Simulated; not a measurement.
**How much do the gradients of PbF2 depend on the method?**

Cell: a COD entry, ions relaxed with PBE at fixed cell.

Space group Pnma (No. 62); a = 6.4400, b = 3.8990, c = 7.6510 Å.

| site | Wyckoff | site symmetry | x | y | z |
| --- | --- | --- | --- | --- | --- |
| Pb | 4c | .m. | 0.2557 | 0.2500 | 0.1050 |
| F5 | 4c | .m. | 0.8592 | 0.2500 | 0.0675 |
| F9 | 4c | .m. | 0.4750 | 0.2500 | 0.8440 |

One atom of each set is listed.

First run. The numbers come from a DFT calculation (PBE, plane waves and PAW, scalar-relativistic, 420 eV cutoff, Γ-centred 3×5×3 k-points, Fermi–Dirac smearing 0.02 eV).

| site | V_zz (10²¹ V/m²) | η |
| --- | --- | --- |
| Pb | -3.91 | 0.49 |
| F5 | -1.86 | 0.49 |
| F9 | 1.05 | 0.93 |

Second run. The same atoms and settings, except that the functional is r2SCAN and the cutoff is 500 eV.

Q: What does the second run give?

A: 

```
site   V_zz     η  change of V_zz
  Pb  -4.10  0.48           -0.19
  F5  -1.81  0.43           +0.05
  F9   1.01  0.79           -0.04
```

The largest change of V_zz is on Pb, from -3.91 to -4.10. In per cent, |V_zz| changes by +5 on Pb, -4 to -3 on F (all sites that start above 0.5).

Spin–orbit coupling is left out, which by the program's warning shifts gradients at and beside heavy atoms such as Pb by some per cent, and by up to a factor of two.

Time and hardware: of two timed runs behind this (inputs of 12 atoms), the shorter took 34 s of wall time and the longer 48 s, on one thread of Intel Xeon Platinum 8259CL (Skylake/Cascade Lake). Launch command: `dft run input.yaml --threads 1 --pin off --max-ram 2560MiB --backend cpu --events-out ev --progress --plain --runs-dir out`. The hosts were shared, so the times are rough. The program was a development build.
